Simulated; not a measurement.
**ScBi (Fm-3m), quasi-harmonic thermal expansion: input and output**

Level of theory: PBEsol, PAW on the program's default frozen-core files (fitted under PBE), scalar-relativistic.

The cell comes from a PAW relaxation under the same functional.

The structure is one entry of a database and needn't be the stable phase.

Command line:

```sh
dft run input.yaml --threads 2 --pin off --max-ram 6144MiB --backend cpu --events-out ev --progress --plain --runs-dir out
```

input.yaml:

```yaml
crystal:
  lattice:
    - [0.0, 2.97003453957, 2.97003453957]
    - [2.97003453957, 0.0, 2.97003453957]
    - [2.97003453957, 2.97003453957, 0.0]
  atoms:
    - { symbol: Sc, position: [0.5, 0.5, 0.5] }
    - { symbol: Bi, position: [0.0, 0.0, 0.0] }
kpoints:
  mp_grid: { grid: [8, 8, 8] }
scf:
  occupations: { method: fermi_dirac, width: 0.1 }
hamiltonian:
  xc: pbesol
  pseudopotentials: { kind: paw }
phonons:
  qmesh: [4, 4, 4]
  thermal_expansion: {}
  temperatures: { t_min: 0, t_max: 600, t_step: 50 }
```

The program printed:

```
Warning: RAYON_NUM_THREADS=2 ignored (pool sized by the plan → 2); use --threads N
The last accepted step is kept in <dir> (removed where the run ends without a failure and the disk answers)
Engine: dft, aarch64-unknown-linux-gnu
Pseudopotentials: kind: paw
Pseudopotential: Sc, paw, valence charge 11, recommended cutoff 420 eV (normal), Sc.paw
Pseudopotential: Bi, paw, valence charge 15, recommended cutoff 420 eV (normal), Bi.paw
Functional definition: PBEsol
  exchange = pbesol_x
  correlation = pbesol_c
Crystal: 2 atoms, lattice volume = 52.398 Å³
Basis set: ecut = 487.2 eV, 1243 PW (Γ), exchange–correlation on 64×64×64 points (8 copies of the dense FFT grid, shifted against one another)
Bands: 17, of which v1, the nominal top of the filled ones, is band 13 counted from 1 (12 counted from 0)
Symmetry: 48 space group operations
Space group: Fm-3m (ITA 225), of the structure as read, at distance tolerance 3.7e-5 Å
k-points: 29 of 512
Non-local potential: Sc, projectors of the file, l = 0: 3, l = 1: 2, l = 2: 3, l = 3: 1
Non-local potential: Bi, projectors of the file, l = 0: 2, l = 1: 2, l = 2: 2, l = 3: 2
[... 96 lines left out ...]
   200.00    4.21188    4.21188    4.21188    52.8340 |   11.70   11.70   11.70   35.11 |   36.60 |    46.620    46.132 |    62.21    62.87
   298.15    4.21694    4.21694    4.21694    53.0245 |   12.62   12.62   12.62   37.87 |       - |    49.171    48.337 |    61.11    62.16
   350.00    4.21973    4.21973    4.21973    53.1300 |   12.92   12.92   12.92   38.76 |   38.37 |    49.903    48.885 |    60.52    61.78
   450.00    4.22529    4.22529    4.22529    53.3401 |   13.38   13.38   13.38   40.13 |   39.20 |    50.895    49.514 |    59.36    61.01
   550.00    4.23103    4.23103    4.23103    53.5578 |   13.77   13.77   13.77   41.31 |   39.94 |    51.651    49.890 |    58.18    60.23
   600.00    4.23396    4.23396    4.23396    53.6693 |   13.96   13.96   13.96   41.88 |   40.29 |    51.991    50.033 |    57.58    59.83
  the static fit leaves 0.001 meV an atom of the energies and, of the stresses, 0.000 GPa of each cell's largest along a strain (root mean squares over the cells), whose Pulay part it has at -0.010 GPa
  vibrations' free energy: its fit passes through its cells
  the electrons' free energy at temperature is in it; its fit leaves 0.0000 meV an atom at the most
  free energies summed between the sampled wave vectors
  estimated error of the fitted expansion in any direction: up to 0.035e-6/K, at 600 K, with few degrees of freedom (an estimate, not a bound: it was exceeded on models of known expansion)
  by sums over the sampled wave vectors an expansion of the volume parts by up to 0.43e-6/K
  by a static energy of one degree less an expansion of the volume parts by up to 0.02e-6/K
  the FFT grids of the static calculations differ: 30 × 30 × 30, 32 × 32 × 32
  bands_taken_in in the phonons of 1 cell: 7
```

The calculation finished and met its thresholds.

Head of thermal_expansion.tsv:

```
# thermal expansion in the quasi-harmonic approximation; lengths in Å, angles in degrees, expansions in K^-1, heat capacities and entropies in eV/K of the cell, energies in eV of the cell
# pressure_gpa: 0
# no lower state was reached at cell 4
# bands_taken_in in the phonons of 1 cell: 7
# cell 1, search: [[0.0, 2.97003453957, 2.97003453957], [2.97003453957, 0.0, 2.97003453957], [2.97003453957, 2.97003453957, 0.0]] Å
# cell 2, search: [[0.0, 2.99379481588656, 2.99379481588656], [2.99379481588656, 0.0, 2.99379481588656], [2.99379481588656, 2.99379481588656, 0.0]] Å
# cell 3, search: [[0.0, 2.946462836875, 2.946462836875], [2.946462836875, 0.0, 2.946462836875], [2.946462836875, 2.946462836875, 0.0]] Å
# cell 4, equilibrium: [[0.0, 2.9701946576938556, 2.9701946576938556], [2.9701946576938556, 0.0, 2.9701946576938556], [2.9701946576938556, 2.9701946576938556, 0.0]] Å
# cell 5, direction_probe: [[0.0, 2.985045630982324, 2.985045630982324], [2.985045630982324, 0.0, 2.985045630982324], [2.985045630982324, 2.985045630982324, 0.0]] Å
# cell 6, path: [[0.0, 2.9917726272629857, 2.9917726272629857], [2.9917726272629857, 0.0, 2.9917726272629857], [2.9917726272629857, 2.9917726272629857, 0.0]] Å
# cell 7, path: [[0.0, 3.0026203261967397, 3.0026203261967397], [3.0026203261967397, 0.0, 3.0026203261967397], [3.0026203261967397, 3.0026203261967397, 0.0]] Å
# cell 8, static_along: [[0.0, 2.9407139998454053, 2.9407139998454053], [2.9407139998454053, 0.0, 2.9407139998454053], [2.9407139998454053, 2.9407139998454053, 0.0]] Å
# cell 9, static_along: [[0.0, 2.955417569844632, 2.955417569844632], [2.955417569844632, 0.0, 2.955417569844632], [2.955417569844632, 2.955417569844632, 0.0]] Å
# cell 10, static_along: [[0.0, 3.018965666750689, 3.018965666750689], [3.018965666750689, 0.0, 3.018965666750689], [3.018965666750689, 3.018965666750689, 0.0]] Å
# free energies summed between the sampled wave vectors
# fit_thermal_expansion_error: an estimate, not a bound: it was exceeded on models of known expansion
# T[K]	a	b	c	alpha	beta	gamma	volume	a_expansion	b_expansion	c_expansion	volumetric_expansion	alpha_rate[deg/K]	beta_rate[deg/K]	gamma_rate[deg/K]	mean_volumetric_expansion	C_P	C_V	entropy	helmholtz_free_energy	gibbs_fre
```

Thermal expansion:

Quasi-harmonic lattice of a crystal by Kohn-Sham DFT: finite-displacement phonons on strained cells about the given cell, electrons' free energy included in metals.

```csv
temperature (K),volume expansion coefficient (×10⁻⁶/K),volume over given cell less one (%),heat capacity constant pressure (k_B/atom),isothermal bulk modulus (GPa),grueneisen parameter
50,12.18,0.4127,1.287,63.68,1.148
100,26.12,0.513,2.24,63.27,1.413
150,32.21,0.6618,2.627,62.75,1.48
200,35.11,0.8322,2.804,62.21,1.506
250,36.77,1.014,2.899,61.65,1.52
300,37.9,1.203,2.959,61.09,1.529
350,38.76,1.397,3.001,60.52,1.535
400,39.49,1.596,3.034,59.94,1.541
450,40.13,1.798,3.061,59.36,1.545
500,40.73,2.004,3.084,58.77,1.55
550,41.31,2.214,3.106,58.18,1.554
600,41.88,2.426,3.127,57.58,1.558
```

Keep in mind: frozen-core PAW files fitted under PBE, their cores solved anew for the functional of the run; responses of metals move with mesh and smearing; no spin-orbit coupling on heavy atoms; expansion moves with the q mesh.

Time and hardware: 54 min on 2 threads of Arm Neoverse V1, with other jobs on the host, peak memory 1.4 GiB.
